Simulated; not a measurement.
**Sn₂S₃: do the settings matter for the field gradients?**

Cell: a computed structure from the Materials Project (it need not be an observed phase), atoms as given.

Space group Pnma (No. 62); a = 9.1178, b = 3.7635, c = 14.4737 Å.

| site | Wyckoff | site symmetry | x | y | z |
| --- | --- | --- | --- | --- | --- |
| Sn1 | 4c | .m. | 0.3408 | 0.7500 | 0.5510 |
| Sn5 | 4c | .m. | 0.9700 | 0.7500 | 0.3355 |
| S9 | 4c | .m. | 0.4792 | 0.7500 | 0.3960 |
| S13 | 4c | .m. | 0.8328 | 0.7500 | 0.5017 |
| S17 | 4c | .m. | 0.2197 | 0.7500 | 0.7075 |

One atom of each set is listed.

Reference run. Method: Kohn–Sham DFT, PBE, plane waves and PAW (field gradients read without the response of the frozen cores, which leaves them typically 4 to 6 % off), scalar-relativistic, 420 eV cutoff, Γ-centred 4×8×2 k-points, Fermi–Dirac smearing 0.05 eV.

Problem. The input is changed as follows: `hamiltonian.xc`: pbe → r2scan; `total_charge`: not typed → 1; `kpoints.mp_grid.shift`: not typed → [0.5, 0.5, 0.5]. What happens to V_zz (10²¹ V/m²) and η?

Solution. 

```json
{"site": "Sn1", "V_zz reference": "-3.39", "η reference": "0.62", "V_zz changed": "-2.97", "η changed": "0.76"}
{"site": "Sn5", "V_zz reference": "-13.54", "η reference": "0.62", "V_zz changed": "-11.57", "η changed": "0.65"}
{"site": "S9", "V_zz reference": "-4.74", "η reference": "0.33", "V_zz changed": "-4.78", "η changed": "0.25"}
{"site": "S13", "V_zz reference": "-5.43", "η reference": "0.78", "V_zz changed": "-4.15", "η changed": "0.88"}
{"site": "S17", "V_zz reference": "5.45", "η reference": "0.48", "V_zz changed": "5.57", "η changed": "0.09"}
```

The largest change of V_zz is on Sn5, from -13.54 to -11.57. The whole tensor moves most on S17, by 4.16 along its most changed direction. In per cent, |V_zz| changes by -15 to -12 on Sn, -24 to +2 on S (all sites that start above 2). On S17 V_xx and V_yy change places (or their axes turn by over 50°), so the two values of η hide a larger change. The cutoff that the program takes moves with it, from 420 to 500 eV. The changed cell holds a charge of +1 on a uniform background, so it isn't the neutral crystal. It has an odd number of electrons and no spin polarisation, so the extra carrier is shared by both spins and spread out, where a real one carries spin and can localise. The gap no longer holds the Fermi energy in the changed run, so its gradients also hang on the k-mesh and the smearing. SCF iterations: 8 and 10.

On the reference run: The largest force is 0.3 eV/Å, so the atoms aren't at the calculated equilibrium and relaxing them would move these values. Without spin–orbit coupling (the program notes it for Sn) the gradients can shift by some per cent, and by up to a factor of two, as the program warns.

Timing: of two timed runs behind this (inputs of 20 atoms), the shorter needed 2 min of wall time and the longer 3 min, on one thread of Intel Xeon Platinum 8259CL (Skylake/Cascade Lake). Launch command: `dft run input.yaml --threads 1 --pin off --max-ram 3072MiB --backend cpu --events-out ev --progress --plain --runs-dir out`. The hosts were shared, and the program was a development build.
